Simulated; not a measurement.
**Run record: elastic constants by finite strains of NaCoO₂ (R-3m)**

Computed with PBEsol, all-electron PAW, datasets made for the crystal, scalar-relativistic; not a measurement.

The cell comes from a PAW relaxation under the same functional.

The structure is one entry of a database and needn't be the stable phase.

Command:

```sh
dft run input.yaml --threads 2 --pin off --max-ram 5120MiB --backend cpu --events-out ev --progress --plain --runs-dir out
```

Input file:

```yaml
crystal:
  lattice:
    - [1.444930606, 0.83423107433, 5.12200461077]
    - [-1.444930606, 0.83423107433, 5.12200461077]
    - [0.0, -1.66846214867, 5.12200461077]
  atoms:
    - { symbol: Na, position: [0.0, 0.0, 0.0] }
    - { symbol: Co, position: [0.5, 0.5, 0.5] }
    - { symbol: O, position: [0.229151625975, 0.229151625975, 0.229151625975] }
    - { symbol: O, position: [0.770848374025, 0.770848374025, 0.770848374025] }
kpoints:
  mp_grid: { grid: [8, 8, 8] }
scf:
  occupations: { method: fixed }
hamiltonian:
  xc: pbesol
  pseudopotentials: { kind: all_electron, datasets: crystal }
elastic:
  mode: relaxed_ion
  stencil: two_point
  amplitude: 0.008
```

Output:

```
Warning: RAYON_NUM_THREADS=2 ignored (pool sized by the plan → 2); use --threads N
hamiltonian.pseudopotentials.datasets: crystal makes datasets for this crystal and solves the spheres of its atoms anew in each pass: cutoff 520.0 eV, the density's 2080.0 eV; recipe a561593fc761.33, for an error of 0.50 meV an ...
Engine: dft, x86_64-unknown-linux-gnu
Pseudopotentials: kind: all_electron
Pseudopotential: Na, paw, valence charge 9, recommended cutoff 520 eV (normal), crystal/all_electron/pbesol/scalar/gaussian/Na, Koelling and Harmon's equation, gaussian nucleus
Pseudopotential: Co, paw, valence charge 17, recommended cutoff 520 eV (normal), crystal/all_electron/pbesol/scalar/gaussian/Co, Koelling and Harmon's equation, gaussian nucleus
Pseudopotential: O, paw, valence charge 6, recommended cutoff 520 eV (normal), crystal/all_electron/pbesol/scalar/gaussian/O, Koelling and Harmon's equation, gaussian nucleus
Functional definition: PBEsol
  exchange = pbesol_x
  correlation = pbesol_c
davidson cushion auto → on  (no smearing: the cushion is to keep the highest requested band from converging to the state above it; pin scf.eigensolver.cushion to override)
[... 199 lines left out ...]
  moduli (Voigt/Reuss/Hill, GPa): K = 154.16/148.21/151.19   G = 97.55/88.20/92.87   E = 231.26   ν = 0.245
  mechanically stable: yes (min eigenvalue of sym C = 65.60 GPa)
  where every solve meets its electron count the energy-path curvature estimates C_jj along a normal strain and C_jj − ¼(σ⁰_aa + σ⁰_bb) along a shear (ab), closely only under elastic.basis: deformed
  strain η (Voigt 11):  stress-route row diagonal C_11 = 334.08 GPa, energy-path curvature d²(F+E_count)/dδ²/Ω₀ = 334.09 GPa
         δ    σ_11 (GPa)             F (eV)   n_scf  n_hpsi   n_pw
    -8.000e-3      -2.6555      -46377.9138695       6   97495   1011   relax 4 steps, max|allowed force component| 4.84e-7 eV/Å
     8.000e-3       2.6897      -46377.9136765       6   97568   1028   relax 3 steps, max|allowed force component| 9.38e-6 eV/Å
  strain η (Voigt 33):  stress-route row diagonal C_33 = 226.68 GPa, energy-path curvature d²(F+E_count)/dδ²/Ω₀ = 226.70 GPa
         δ    σ_33 (GPa)             F (eV)   n_scf  n_hpsi   n_pw
    -8.000e-3      -1.8139      -46377.9146047       6   41967   1015   relax 3 steps, max|allowed force component| 2.48e-6 eV/Å
     8.000e-3       1.8130      -46377.9145306       6   42364   1030   relax 3 steps, max|allowed force component| 4.69e-6 eV/Å
  strain η (Voigt 23):  stress-route row diagonal C_44 = 75.55 GPa, energy-path curvature d²(F+E_count)/dδ²/Ω₀ = 75.55 GPa
         δ    σ_23 (GPa)             F (eV)   n_scf  n_hpsi   n_pw
    -8.000e-3      -0.5949      -46377.9156921       5   90630   1020   relax 4 steps, max|allowed force component| 2.03e-7 eV/Å
     8.000e-3       0.6138      -46377.9156798       6   97519   1022   relax 3 steps, max|allowed force component| 1.99e-5 eV/Å
```

Self-consistency was reached.

### Strained cells

Elastic constants of a crystal by Kohn-Sham DFT: slopes of the stress over finite engineering strains of the given cell, Voigt indices, Cartesian axes as in the input; stress of each strained cell less that at rest, tension positive.

```tsv
strain component	strain	stress xx (GPa)	stress yy (GPa)	stress zz (GPa)	stress yz (GPa)	stress xz (GPa)	stress xy (GPa)	relaxation steps
xx	-0.008	-2.724	-0.7641	-0.6361	-0.201	0	0	4
xx	0.008	2.621	0.7266	0.5896	0.173	0	0	3
zz	-0.008	-0.6352	-0.6352	-1.844	0	0	0	3
zz	0.008	0.5895	0.5895	1.783	0	0	0	3
yz	-0.008	-0.1919	0.1755	-0.0183	-0.5949	0	0	4
yz	0.008	0.1812	-0.1981	-0.0184	0.6138	0	0	3
```

**Elastic moduli**

Hill averages of a grain aggregate, Debye temperature from the mean sound speed over directions.

- Bulk modulus: 151.2 GPa
- Shear modulus: 92.87 GPa
- Young modulus: 231.3 GPa
- Poisson ratio: 0.2451
- Bulk over shear modulus: 1.628
- Elastic anisotropy index: 0.5699
- Least young modulus: 169.7 GPa
- Largest young modulus: 310.1 GPa
- Longitudinal sound speed: 7339 m/s
- Transverse sound speed: 4265 m/s
- Elastic debye temperature: 662.6 K
- Linear compressibility (x, y, z): 1.763, 1.763, 3.22 1/TPa

Elastic constants:

```json
{"Pressure at rest": "-0.056 GPa", "Least elastic eigenvalue": "65.6 GPa", "Elastically stable": "yes"}
```

| index | elastic (GPa) |
| --- | --- |
| 11 | 334.1 |
| 12 | 93.16 |
| 13 | 76.57 |
| 14 | 23.35 |
| 33 | 226.7 |
| 44 | 75.55 |

It took 9.3 min on 2 threads of Intel(R) Xeon(R) Platinum 8488C (Sapphire Rapids), on a shared host, peak memory 1.3 GiB.
